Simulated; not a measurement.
**Which way does AlAs + YN ⇌ AlN + YAs run?**

Plane-wave DFT with scalar-relativistic PAW potentials, cutoff 420 eV, Γ-centred meshes chosen by cell and gap, Gaussian smearing with energies taken to zero width. Every cell was relaxed (cell and atoms) in a run of its own, within the symmetry of its start. Functional: PBEsol.

Total energies hold large constants for each element; a whole number of eV per atom of each element is taken off below, which cancels in a balanced reaction.

| compound | lowest structure computed | structures tried | V (Å³/atom) | gap on mesh (eV) | E (eV per formula unit, common shift removed) |
| --- | --- | --- | --- | --- | --- |
| AlAs | F-43m | 2 | 22.86 | 1.34 | -0.4421 |
| YN | Fm-3m | 2 | 14.32 | 0.08 | -4.2416 |
| AlN | P6_3mc | 3 | 10.46 | 4.09 | -2.9583 |
| YAs | Fm-3m | 1 | 23.74 | 0.00 | -3.2813 |

Question: Work out the reaction energy at 0 K.

Answer: ΔE = E(AlN) + E(YAs) − E(AlAs) − E(YN) = -1.556 eV, or -150 kJ per mole of reaction (-389 meV/atom). The right side is lower: Al takes N and Y takes As. Pauling's electronegativities (Y 1.22, Al 1.61; As 2.18, N 3.04) would pair Y with N, the most ionic bond; the result goes the other way, so matching of sizes, lattice energies or covalent bonding outweigh it. All four are computed as solids; where they are solids at ordinary conditions entropy changes little. A lower structure that wasn't tried would shift the value, and mixed crystals may lie lower than either side.

Cost: 4 timed runs behind this (PBEsol cell relaxation; inputs of 2 to 4 atoms) took 0.73 to 15 s of wall time each, on 1 to 4 threads of various AMD EPYC and Intel Xeon processors (where recorded). Some hosts were shared, and the program was a development build.
